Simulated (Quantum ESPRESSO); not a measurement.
**VO2 under changes of volume**

One of the cells (12.336 Å³/atom); the others are scaled copies at fixed shape and fractional positions:

```
V O
1.0
     2.51207   -1.53360    0.00000
     2.51207    1.53360    0.00000
    -1.55291    0.00000    4.80323
V O
1 2
Direct
  0.00000 0.00000 0.00000
  0.26167 0.26167 0.79892
  0.73833 0.73833 0.20108
```

The cell comes from a database or a generator and needn't be the stable form of this composition.

* Program: Quantum ESPRESSO 7.5
* Functional: PBE
* Potentials or basis: SSSP 1.3 efficiency PBE
* Cutoff: 748 eV
* Density cutoff: 5987 eV
* k mesh: 10 × 10 × 6
* Occupations: fermi-dirac, width 0.05 eV
* Spin: collinear spin, ferromagnetic start
* Starting moments: [2.0, 0.0, 0.0] μB

```csv
volume (Å³/atom),energy over the lowest point (meV/atom),pressure (GPa),largest force (eV/Å)
11.596,?,?,?
11.843,0.00,-0.6,0.406
12.090,3.52,-4.3,0.361
12.336,12.45,-7.6,0.520
12.583,26.22,-10.6,0.739
12.830,44.31,-13.2,0.960
13.077,66.25,-15.6,1.172
```

Q: What does the run at 11.596 Å³/atom give?

A: Energy over the lowest point 2.54 meV/atom; pressure 3.6 GPa; largest force 0.650 eV/Å.

Worked out: A Birch-Murnaghan fit of order 3 (a polynomial in V^(-2/3)) to the other rows has its minimum at 11.82 Å³/atom, just outside them, with B0 = V·E''(V) = 191 GPa and B' = 4.5 at fixed shape and positions, which overstates the stiffness. It gives 2.56 meV/atom at 11.596 Å³/atom, against the run's 2.54, and -dE/dV = 3.8 GPa, against 3.6.

Energies are extrapolated to zero smearing.

Caveats: forces of over 1 eV/Å show positions far from the minimum, so gaps and moduli don't describe the material at rest (some runs).

Cost: 7 timed runs behind this (PBE single point; inputs of 3 atoms) took 3.1 to 4.6 min of wall time each (median 4.2 min), on 2 MPI ranks of Arm Neoverse N1. Launch command: `OMP_NUM_THREADS=1 mpirun -n 2 pw.x -nk 2 -in pw.in > pw.out`. The hosts were shared with other jobs, which can slow a run.
